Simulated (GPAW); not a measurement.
Crystal: AlAs.

```xyz
2
Lattice="0.0000 2.8304 2.8304 2.8304 0.0000 2.8304 2.8304 2.8304 0.0000" Properties=species:S:1:pos:R:3 pbc="T T T"
As    4.2456    4.2456    4.2456
Al    0.0000    0.0000    0.0000
```

| Quantity | Value |
| --- | --- |
| Program | GPAW 26.7.0 |
| Task | relaxation of cell and atoms |
| Functional | PBE |
| Potentials or basis | GPAW PAW data sets (gpaw-data 1.2.1) |
| Cutoff | 600 eV |
| Basis | pw |
| k mesh | 8 × 8 × 8 |
| Occupations | fermi-dirac, width 0.05 eV |
| Spin | no spin polarisation |

At the start: pressure 2.9 GPa; volume 22.67 Å³/atom.

Q: How do energy, volume and symmetry change on relaxing?

A: Over 3 steps the energy falls by 8.0 meV/atom and the volume is 23.56 Å³/atom (+3.9 %); space group F-43m (No. 216, to 0.05 Å).

The path:
| step | energy change (eV) | largest force (eV/Å) | pressure (GPa) | volume (Å³) |
| --- | --- | --- | --- | --- |
| 1 | 0.0000 | 0.0000 | 2.91 | 45.35 |
| 2 | -0.0064 | 0.0000 | 2.22 | 45.75 |
| 3 | -0.0161 | 0.0000 | 0.09 | 47.12 |

Final structure:
```
CELL_PARAMETERS angstrom
0.00000 2.86671 2.86671
2.86671 0.00000 2.86671
2.86671 2.86671 0.00000
ATOMIC_POSITIONS crystal
As 0.75000 0.75000 0.75000
Al 0.00000 0.00000 0.00000
```

Caveat: the real-space grid changes only in steps as the cell moves.

Time and hardware: the PBE cell relaxation behind this (2 atoms in its input) took 23 s (wall time) on one thread of Arm Neoverse V2. The host was shared, so the time is rough.
